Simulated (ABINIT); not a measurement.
The system is Ti2SnC.

```xyz
8
Lattice="3.1702 0.0000 0.0000 -1.5851 2.7455 0.0000 0.0000 0.0000 13.6952" Properties=species:S:1:pos:R:3 pbc="T T T"
Sn    1.5851    0.9152    3.4238
Sn    0.0000    1.8303   10.2714
Ti    1.5851    0.9152   12.5812
Ti    1.5851    0.9152    7.9616
Ti    0.0000    1.8303    5.7336
Ti    0.0000    1.8303    1.1140
C     0.0000    0.0000    6.8476
C     0.0000    0.0000    0.0000
```

The cell comes from a database or a generator and needn't be the stable form of this composition.

| Quantity | Value |
| --- | --- |
| Program | ABINIT 10.8.3 (patched build) |
| Task | single point |
| Functional | PBE |
| Potentials or basis | JTH PAW PBE v2.0 |
| Cutoff | 599 eV |
| k mesh | 10 × 10 × 2 |
| Occupations | fermi-dirac, width 0.05 eV |
| Spin | no spin polarisation |

On this cell: pressure 1.5 GPa; largest force 0.088 eV/Å; band gap on the k mesh none (metal or under the smearing width).

The same run follows on a disturbed copy (atoms moved at random, drawn with an rms of 0.05 Å):

```
Sn Ti C
1.0
     3.17017    0.00000    0.00000
    -1.58509    2.74545    0.00000
     0.00000    0.00000   13.69520
Sn Ti C
2 4 2
Direct
  0.66754 0.33177 0.25256
  0.34900 0.66744 0.75255
  0.66915 0.32826 0.91811
  0.66255 0.31131 0.58207
  0.32814 0.65487 0.41879
  0.31967 0.65631 0.08036
  0.99752 0.00514 0.49990
  0.99694 0.00267 0.00197
```

Problem. What does the disturbed cell give?

Solution. The energy (extrapolated to zero smearing) moves by +8.8 meV/atom; pressure 1.7 GPa; largest force 0.943 eV/Å; band gap on the k mesh none (metal or under the smearing width).

Forces in eV/Å, atoms in the order of the input:
```
Sn  -0.033 -0.043 -0.358
Sn  -0.095 -0.060 -0.324
Ti  -0.220  0.137  0.426
Ti  -0.291  0.582 -0.037
Ti  -0.101  0.339  0.232
Ti   0.169  0.307  0.388
C    0.430 -0.835  0.086
C    0.143 -0.426 -0.414
```

Stress tensor (GPa, compression positive):
```
 1.21 -0.16  0.22
-0.16  1.34  0.42
 0.22  0.42  2.58
```

Timing: of two timed runs behind this (PBE single point; inputs of 8 atoms), the shorter took 89 s of wall time and the longer 6.7 min, on 4 MPI ranks of Arm Neoverse V2. Launch command: `mpirun --bind-to none -np 4 abinit run.abi > log 2>&1`. The hosts were shared with other jobs.
